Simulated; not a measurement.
# LaSi2Ru3 (P6/mmm): convergence with scf convergence dr2 threshold

Aim: find how far scf convergence dr2 threshold must go before the results for LaSi2Ru3 settle, at r2SCAN. This setting moves, with any that are tied to it; all else stays.

All numbers are computed with an electronic-structure code; they aren't measurements. Logs are shortened: lines on timing, memory, paths and dates and some standing lists are left out, and cuts for length are marked.

### 1 The crystal as given

It takes space group P6/mmm (No. 191, hexagonal). The conventional cell has a = 5.799 Å, b = 5.799 Å, c = 3.492 Å, α = 90.00°, β = 90.00°, γ = 120.00°. La (site symmetry 6/mmm) is surrounded by 6 Si at 3.35 Å and 12 Ru at 3.38 Å and 2 La at 3.49 Å. Around Ru (site symmetry mmm) lie 4 Si at 2.42 Å. Si (site symmetry -6m2) has 6 Ru at 2.42 Å as nearest neighbours.

The cell comes from a database or a generator and needn't be the stable form of this composition.

### 2 With scf convergence dr2 threshold 0.01

The input, input.yaml:

```yaml
crystal:
  lattice:
    - [5.7992682549, 0.0, 0.0]
    - [-2.8996341274, 5.0223136321, 0.0]
    - [0.0, 0.0, 3.49226]
  atoms:
    - { symbol: La, position: [0.0, 0.0, 0.0] }
    - { symbol: Ru, position: [0.5, 0.0, 0.5] }
    - { symbol: Ru, position: [0.5, 0.5, 0.5] }
    - { symbol: Ru, position: [0.0, 0.5, 0.5] }
    - { symbol: Si, position: [0.6666666667, 0.3333333333, 0.0] }
    - { symbol: Si, position: [0.3333333333, 0.6666666667, 0.0] }
hamiltonian:
  xc: r2scan
  pseudopotentials: { kind: nc, accuracy: standard }
kpoints:
  mp_grid: { grid: [5, 5, 6] }
scf:
  occupations: { method: cold, width: 0.05 }
  convergence: { dr2_threshold: 0.01 }
output:
  forces: true
  stress: true
  eigenvalues: true
```

Potentials or basis: PseudoDojo standard (PBE files).

Command:

```console
$ dft run input.yaml --threads 2 --pin off --max-ram 5632MiB --backend cpu --events-out ev --progress --plain --runs-dir out
```

The log of the run:

```text
Warning: hamiltonian.xc reads the kinetic-energy density τ on the library's norm-conserving files, and those of La, Ru, Si were made for PBE. This build holds files of La, Ru, Si that were made for r²SCAN, which a deck under this functional can read where it names no table (hamiltonian.pseudopotentials.accuracy or source), types no xc_functional and has no exact exchange, max_exx_coeff or level of output.embedding that keeps them out. To compare such runs, type hamiltonian.pseudopotentials: {kind: paw, frozen_core: stored} on both or, where PAW refuses one, {kind: nc, accuracy: standard}
Warning: scf.convergence.dr2_threshold = 1e-2 eV is looser than this run's default, which is 1e-7 eV or tighter. The error in the forces grows as the threshold's square root, so leave the key out unless less accurate forces are enough
Warning: output.stress: scf.convergence.dr2_threshold = 1e-2 eV is looser than the 6e-10 eV advised for a printed stress (1e-10 eV for each atom of the cell: 6). What an SCF threshold leaves in a stress goes as its square root, and in the free energy as the threshold itself, and one threshold admits the most on a small cell: of the crystals measured, under no hybrid functional and no lock of the moments, on runs that ended without the residual-converged pass, on stresses that held no estimate of that error, the worst erred by over 100 MPa in a component at 1e-7 eV an atom and by under 5 at 1e-10. Set scf.convergence.dr2_threshold to 6e-10 eV or tighter. The threshold is an SCF's pass mark: one that does not reach it within its budget of iterations ends unconverged, or closes short of it on a stop that the run arms, and scf.convergence.dr2_threshold's page says what that costs each kind of run
Warning: RAYON_NUM_THREADS=2 ignored (pool sized by the plan → 2); use --threads N
Engine: dft, aarch64-unknown-linux-gnu
Pseudopotentials: kind: nc
Pseudopotential: La, nc, valence charge 11, recommended cutoff 1496.626244 eV (normal), La.nc.paw (PseudoDojo's, or run here from an input of PseudoDojo's; its table is named by hamiltonian.pseudopotentials.accuracy)
Pseudopotential: Ru, nc, valence charge 16, recommended cutoff 1142.878222 eV (normal), Ru.nc.paw (PseudoDojo's, or run here from an input of PseudoDojo's; its table is named by hamiltonian.pseudopotentials.accuracy)
Pseudopotential: Si, nc, valence charge 4, recommended cutoff 489.804952 eV (normal), Si.nc.paw (PseudoDojo's, or run here from an input of PseudoDojo's; its table is named by hamiltonian.pseudopotentials.accuracy)
Functional definition: r2SCAN
  parameter k0 = 0.174
  parameter k1 = 0.065
  parameter a1 = 4.9479
  exchange = r2scan_x(k0 = k0, k1 = k1, a1 = a1)
  correlation = r2scan_c
Crystal: 6 atoms, lattice volume = 101.715 Å³
Basis set: ecut = 1496.626244 eV, 13415 PW (Γ), exchange–correlation on 300×300×180 points (64 copies of the dense FFT grid, shifted against one another)
Bands: 41, of which v1, the nominal top of the filled ones, is band 34 counted from 1 (33 counted from 0)
Symmetry: 24 space group operations
Space group: P6/mmm (ITA 191), of the structure as read, at distance tolerance 4.7e-5 Å
k-points: 20 of 150
Non-local potential: La, projectors of the file, l = 0: 2, l = 1: 2, l = 2: 2, l = 3: 2
Non-local potential: Ru, projectors of the file, l = 0: 2, l = 1: 2, l = 2: 2
Non-local potential: Si, projectors of the file, l = 0: 2, l = 1: 2, l = 2: 2
Initial density: superposition of atomic densities (chi_scale 0.1, normalization cell, long waves kept (reshape's long-wave potential 0.00 eV rms))
Initial wavefunctions: pseudopotential atomic-orbital guess
Functional: x = r2scan, c = r2scan; τ floored in thin density (d = 2e-4 eV/Å³)
SCF iter   1: F=—  HF=-9544.687796 eV  |F-HF|=—  |Δ(HF+E_count)|=         —  Δρ=1.78e-1  dr2=6.90e1  dr2_τ=2.33e1  ethr=3.10e-3  ⟨swp⟩=20.5  Hψ=6897  notcnv=0
preconditioner: auto → Kerker (q_TF=auto, 2.545 Å⁻¹)  [metal: Δε(μ)=0.012 eV  Ē_g=7.235 eV  σ=0.050 eV  W_gap=0.16  n_scr=32 (ndim 8)  ℏωp=23.6 eV  f_vac=0.000  D(μ)=6.84/eV (n_scr^D=68)]
SCF iter   2: F=—  HF=-9537.927210 eV  |F-HF|=—  |Δ(HF+E_count)|=    6.76e0  S|Δr|=    0.00e0  Δρ=6.30e-2  dr2=4.44e0  dr2_τ=3.35e1  ethr=3.10e-3  ⟨swp⟩=6.5  Hψ=2564  notcnv=0  defer=42
SCF iter   3: F=—  HF=-9537.178217 eV  |F-HF|=—  |Δ(HF+E_count)|=   7.49e-1  S|Δr|=    0.00e0  Δρ=2.25e-2  dr2=2.86e-1  dr2_τ=2.29e-1  ethr=3.10e-3  ⟨swp⟩=3.9  Hψ=1516  notcnv=0  defer=36
SCF iter   4: F=—  HF=-9537.169765 eV  |F-HF|=—  |Δ(HF+E_count)|=   8.45e-3  S|Δr|=    0.00e0  Δρ=7.68e-3  dr2=4.47e-2  dr2_τ=8.94e-2  ethr=4.26e-4  ⟨swp⟩=4.4  Hψ=1627  notcnv=0  defer=39
SCF iter   5: F=-9537.170214 eV  HF=-9537.172322 eV  |F-HF|=2.11e-3  |Δ(HF+E_count)|=   2.56e-3  S|Δr|=    0.00e0  Δρ=2.01e-3  dr2=4.49e-3  dr2_τ=2.35e-3  ethr=1.49e-5  ⟨swp⟩=20.8  Hψ=6979  notcnv=0
automatic band count: iteration 5 solves 40 bands in place of 41: the levels show a gap, and the empty bands left out lie too high to hold charge; the band table lists the bands solved (type scf.n_extra_bands for more)
SCF 1 converged in 5 iterations: F = -9537.170214 eV  dr2 = 4.49e-3
SCF converged after 5 iterations
Stability not checked: this state was not tested for a lower state beside it, because cold or Methfessel-Paxton smearing, or corrected tetrahedra, fill the levels in a way that the test cannot read (fill_not_monotonic; see scf.lower_state_search)
Free energy (F): -9537.170214 eV
Harris-Foulkes:  -9537.172322 eV  (|F-HF|=2.11e-3)
Internal energy: -9537.169155 eV  (E = F + TS)
E sigma→0 (E₀):  -9537.169861 eV
Entropy (-TS):   -0.001059 eV (-0.177 meV/atom)
Fermi energy:    15.850076 eV
--- Per-component energies (eV) ---
  E_band       = -449.748283
  E_kinetic    = 2996.869786
  E_local      = -6888.034085  (includes V_loc(G=0)·N_el)
  E_nonlocal   = 779.583297
  E_hartree    = 2074.994027
  E_xc         = -1810.392594
  E_vxc        = -1589.020441  (∫ρ·V_xc dr)
  E_vtau       = 100.045507  (kinetic-family band-sum trace: ∫τ·v_τ [+ j·A + Jᵃ·Aᵃ] dr)
  E_ewald      = -6690.189585
  E_smearing   = -0.001059  (= −TS)
  E_closure    = 0.000000  (closes the sum)
  Σ components = -9537.170214   (vs F -9537.170214, Δ=0.00e0)
--- Forces (eV/Å), atoms counted from 1 ---
  atom   1  La     0.00000000     0.00000000     0.00000000
  atom   2  Ru     0.00000000     0.00000000     0.00000000
  atom   3  Ru     0.00000000    -0.00000000     0.00000000
  atom   4  Ru     0.00000000     0.00000000     0.00000000
  atom   5  Si     0.00000000    -0.00000000     0.00000000
  atom   6  Si     0.00000000     0.00000000    -0.00000000
  max |Σ_I F_I| component: 9.25e-18 eV/Å
--- Stress (GPa, compression-positive) ---
       -3.799809      -0.000000       0.000000
       -0.000000      -3.799809      -0.000000
        0.000000      -0.000000      -2.076888
  P = ⅓ Tr σ = -3.2255 GPa (-32.255 kbar)
--- Band table (eV; the first three rows and the last of 20) ---
  k-point 0: bands = ["-58.6637", "-58.6256", "-58.6256", "-28.2768", "-27.9461", "-27.9461", "-27.8707", "-27.8212", "-27.8212", "-27.4685", "-27.4685", "-27.3497", "-17.7812", "-0.8809", "-0.8809", "-0.3336", "4.8354", "8.7537", "10.0586", "10.0586", "10.7362", "11.2166", "12.5255", "12.8511", "12.8511", "13.6023", "13.6023", "15.3118", "15.3118", "15.3808", "15.3808", "15.5969", "15.5969", "15.9381", "16.9453", "17.4427", "17.5474", "18.6596", "18.6596", "20.1641"]
  k-point 1: bands = ["-58.6632", "-58.6251", "-58.6251", "-28.2746", "-27.9452", "-27.9452", "-27.8837", "-27.8321", "-27.8321", "-27.4675", "-27.4675", "-27.3490", "-17.7461", "-0.8454", "-0.8454", "-0.6894", "5.2462", "8.0524", "10.5128", "10.5128", "10.9964", "11.6841", "12.9147", "12.9306", "12.9306", "12.9837", "12.9837", "15.1047", "15.1047", "15.4321", "15.4321", "15.7362", "16.1252", "16.1252", "16.2143", "17.5539", "18.2229", "18.2903", "18.2903", "19.8270"]
  k-point 2: bands = ["-58.6620", "-58.6241", "-58.6241", "-28.2701", "-27.9434", "-27.9434", "-27.9096", "-27.8537", "-27.8537", "-27.4655", "-27.4655", "-27.3476", "-17.6744", "-1.3329", "-0.7732", "-0.7732", "6.3792", "7.2466", "10.0105", "11.7090", "11.7090", "12.1422", "12.1422", "13.0785", "13.2670", "13.2670", "13.5379", "14.7978", "14.7978", "15.3771", "15.4740", "15.5391", "15.5391", "15.9238", "15.9238", "17.0910", "17.0910", "17.5670", "19.9731", "20.6429"]
  k-point 19: bands = ["-58.6465", "-58.6387", "-58.6236", "-28.1361", "-28.0638", "-27.9246", "-27.8994", "-27.8875", "-27.8645", "-27.4842", "-27.4282", "-27.3975", "-17.6390", "-1.5988", "-0.7422", "-0.7346", "7.2422", "7.5467", "10.0319", "10.9520", "11.4221", "12.3697", "12.6528", "12.9025", "12.9834", "13.3738", "13.5059", "14.6344", "14.6981", "14.8392", "15.1370", "15.4826", "15.5303", "15.7202", "15.8092", "16.0683", "17.3367", "19.0511", "20.1073", "20.2486"]
```

Run time: 41 s. Hardware: 2 threads of Arm Neoverse V1, shared host; peak memory 1.5 GiB.

Results:

```yaml
Free_energy: -9537.1702 eV
Pressure: -3.2 GPa
Band_gap_on_the_k_mesh: none (metal or under the smearing width)
```

### 3 With scf convergence dr2 threshold 0.001

input.yaml: that of step 2 with these lines changed.

```diff
@@ -19,3 +19,3 @@
   occupations: { method: cold, width: 0.05 }
-  convergence: { dr2_threshold: 0.01 }
+  convergence: { dr2_threshold: 0.001 }
 output:
```

Potentials or basis: PseudoDojo standard (PBE files).

Command:

```console
$ dft run input.yaml --threads 2 --pin off --max-ram 5632MiB --backend cpu --events-out ev --progress --plain --runs-dir out
```

Wall time 39 s (2 threads of Arm Neoverse V1, shared host); peak memory 1.5 GiB.

What came out:

```yaml
Free_energy: -9537.1722 eV
Pressure: -3.2 GPa
Band_gap_on_the_k_mesh: none (metal or under the smearing width)
```

### 4 With scf convergence dr2 threshold 0.0001

input.yaml: that of step 3 with these lines changed.

```diff
@@ -19,3 +19,3 @@
   occupations: { method: cold, width: 0.05 }
-  convergence: { dr2_threshold: 0.001 }
+  convergence: { dr2_threshold: 0.0001 }
 output:
```

Command:

```console
$ dft run input.yaml --threads 2 --pin off --max-ram 5632MiB --backend cpu --events-out ev --progress --plain --runs-dir out
```

Run time: 39 s. Hardware: 2 threads of Arm Neoverse V1, shared host; peak memory 1.5 GiB.

What came out:

```
Free energy            : -9537.1724 eV
Pressure               : -3.2 GPa
Band gap on the k mesh : none (metal or under the smearing width)
```

### 5 With scf convergence dr2 threshold 1e-05

input.yaml: that of step 4 with these lines changed.

```diff
@@ -19,3 +19,3 @@
   occupations: { method: cold, width: 0.05 }
-  convergence: { dr2_threshold: 0.0001 }
+  convergence: { dr2_threshold: 1.0e-05 }
 output:
```

Command:

```console
$ dft run input.yaml --threads 2 --pin off --max-ram 5632MiB --backend cpu --events-out ev --progress --plain --runs-dir out
```

Run time: 37 s. Hardware: 2 threads of Arm Neoverse V1, shared host; peak memory 1.5 GiB.

What came out:

- Free energy: -9537.1724 eV
- Pressure: -3.2 GPa
- Band gap on the k mesh: none (metal or under the smearing width)

### 6 With scf convergence dr2 threshold 1e-06

input.yaml: that of step 5 with these lines changed.

```diff
@@ -19,3 +19,3 @@
   occupations: { method: cold, width: 0.05 }
-  convergence: { dr2_threshold: 1.0e-05 }
+  convergence: { dr2_threshold: 1.0e-06 }
 output:
```

Potentials or basis: PseudoDojo standard (PBE files).

Command:

```console
$ dft run input.yaml --threads 2 --pin off --max-ram 5632MiB --backend cpu --events-out ev --progress --plain --runs-dir out
```

Wall time 39 s (2 threads of Arm Neoverse V1, shared host); peak memory 1.5 GiB.

The run converged. Its results:

- Free energy: -9537.1724 eV
- Pressure: -3.2 GPa
- Band gap on the k mesh: none (metal or under the smearing width)

### 7 With scf convergence dr2 threshold 1e-07

input.yaml: that of step 6 with these lines changed.

```diff
@@ -19,3 +19,3 @@
   occupations: { method: cold, width: 0.05 }
-  convergence: { dr2_threshold: 1.0e-06 }
+  convergence: { dr2_threshold: 1.0e-07 }
 output:
```

Command:

```console
$ dft run input.yaml --threads 2 --pin off --max-ram 5632MiB --backend cpu --events-out ev --progress --plain --runs-dir out
```

It took 39 s on 2 threads of Arm Neoverse V1, shared host; peak memory 1.5 GiB.

The run converged. Its results:

```
Free energy            : -9537.1724 eV
Pressure               : -3.2 GPa
Band gap on the k mesh : none (metal or under the smearing width)
```

### 8 With scf convergence dr2 threshold 1e-09

input.yaml: that of step 7 with these lines changed.

```diff
@@ -19,3 +19,3 @@
   occupations: { method: cold, width: 0.05 }
-  convergence: { dr2_threshold: 1.0e-07 }
+  convergence: { dr2_threshold: 1.0e-09 }
 output:
```

Command:

```console
$ dft run input.yaml --threads 2 --pin off --max-ram 5632MiB --backend cpu --events-out ev --progress --plain --runs-dir out
```

Run time: 43 s. Hardware: 2 threads of Arm Neoverse V1, shared host; peak memory 1.5 GiB.

Results (log left out):

```
Free energy            : -9537.1724 eV
Pressure               : -3.2 GPa
Band gap on the k mesh : none (metal or under the smearing width)
```

### 9 With scf convergence dr2 threshold 1e-11

input.yaml: that of step 8 with these lines changed.

```diff
@@ -19,3 +19,3 @@
   occupations: { method: cold, width: 0.05 }
-  convergence: { dr2_threshold: 1.0e-09 }
+  convergence: { dr2_threshold: 1.0e-11 }
 output:
```

Potentials or basis: PseudoDojo standard (PBE files).

Command:

```console
$ dft run input.yaml --threads 2 --pin off --max-ram 5632MiB --backend cpu --events-out ev --progress --plain --runs-dir out
```

It took 47 s on 2 threads of Arm Neoverse V1, shared host; peak memory 1.5 GiB.

The run converged. Its results:

- Free energy: -9537.1724 eV
- Pressure: -3.2 GPa
- Band gap on the k mesh: none (metal or under the smearing width)

### 10 The series at a glance

| scf convergence dr2 threshold | energy less the tightest run, at zero smearing (meV/atom) | SCF cycles | CPU time (s) | peak memory (GiB) |
| --- | --- | --- | --- | --- |
| 0.01 | 0.39 | 5 | 81 | 1.5 |
| 0.001 | 0.05 | 6 | 77 | 1.5 |
| 0.0001 | 0.00 | 7 | 77 | 1.5 |
| 1e-05 | 0.00 | 8 | 73 | 1.5 |
| 1e-06 | 0.00 | 9 | 77 | 1.5 |
| 1e-07 | 0.00 | 10 | 77 | 1.5 |
| 1e-09 | 0.00 | 12 | 85 | 1.5 |
| 1e-11 | 0.00 | 14 | 92 | 1.5 |

Against the tightest run, the energy stays within 1 meV/atom from 0.01 on. The tightest run that finished is the yardstick and may itself not be fully converged.

Caveats: the meta-GGA runs on potentials made for a GGA; the magnetic or orbital state may not be the lowest; the potentials were made for another functional, which shifts forces and pressure.
